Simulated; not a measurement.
Crystal: CaHBr.

```xyz
6
Lattice="3.8580 0.0000 0.0000 0.0000 3.8580 0.0000 0.0000 0.0000 7.9110" Properties=species:S:1:pos:R:3 pbc="T T T"
Br    1.9290    0.0000    2.6106
Br    0.0000    1.9290    5.3004
Ca    1.9290    0.0000    6.8035
Ca    0.0000    1.9290    1.1075
H     1.9290    1.9290    0.0000
H     0.0000    0.0000    0.0000
```

Base run:

| Item | Value |
| --- | --- |
| Program | unnamed code |
| Functional | HSE06 |
| Potentials or basis | built-in PAW |
| Cutoff | 420 eV |
| Density cutoff | 1680 eV |
| k mesh | 6 × 6 × 2 |
| Occupations | fixed |
| Spin | no spin polarisation |

Its results: band gap on the k mesh 4.86 eV, indirect (least direct gap 5.30 eV); largest force 1.241 eV/Å.

Problem. The run is repeated on the same cell with these changes: functional from HSE06 to PBE0; level from hse06 to pbe0. What comes out?

Solution. Band gap on the k mesh 5.58 eV, indirect (least direct gap 6.01 eV); largest force 1.245 eV/Å.

Caveats: the PAW data sets come from PBE, with cores solved anew for the run's functional, which leaves a small shift of forces and pressure; forces of over 1 eV/Å show positions far from the minimum, so gaps and moduli don't describe the material at rest.

Not every run made on this cell is shown here.

Wall-clock times with 6 atoms in the input: PBE0 band structure, 17 s; HSE06 band structure, 18 s. They ran on one NVIDIA H100 GPU, with 2 threads of AMD EPYC 7R13 (Zen 3). This isn't a like-for-like benchmark. The hosts were shared with other jobs. The program was a development build.
